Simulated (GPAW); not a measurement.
The system is TaCo.

```
Ta Co
1.0
     3.06840    0.00000    0.00000
     0.00000    3.06840    0.00000
     0.00000    0.00000    3.06840
Ta Co
1 1
Cartesian
  0.0000 0.0000 0.0000
  1.5342 1.5342 1.5342
```

The cell comes from a database or a generator and needn't be the stable form of this composition.

Base run:

| Property | Result |
| --- | --- |
| Program | GPAW 26.7.0 |
| Functional | PBE |
| Potentials or basis | GPAW PAW data sets (gpaw-data 1.2.1) |
| Cutoff | 600 eV |
| Basis | pw |
| k mesh | 9 × 9 × 9 |
| Occupations | gaussian, width 0.05 eV |
| Spin | collinear spin, ferromagnetic start |
| Starting moments | [0.0, 2.0] μB |

Its results: pressure 2.5 GPa; net moment 1.77 μB per cell; site moments Ta +0.25; Co +1.42 μB.

The run is repeated on the same cell with these changes: occupations from gaussian, width 0.05 eV to fermi-dirac, width 0.05 eV; hubbard terms from none to Co d U = 3.5 eV, Ta d U = 4 eV. What comes out?

Pressure 16.0 GPa; net moment 1.99 μB per cell; site moments Ta +0.22; Co +1.80 μB.

Caveats: the U is typed as a test and isn't derived for this compound (some runs).

Wall-clock times with 2 atoms in the input: PBE single point, 35 s; PBE+U band structure, 80 s. They ran on one thread of Arm Neoverse V2. The times give a sense of scale, and aren't a controlled comparison. The hosts were shared with other jobs.
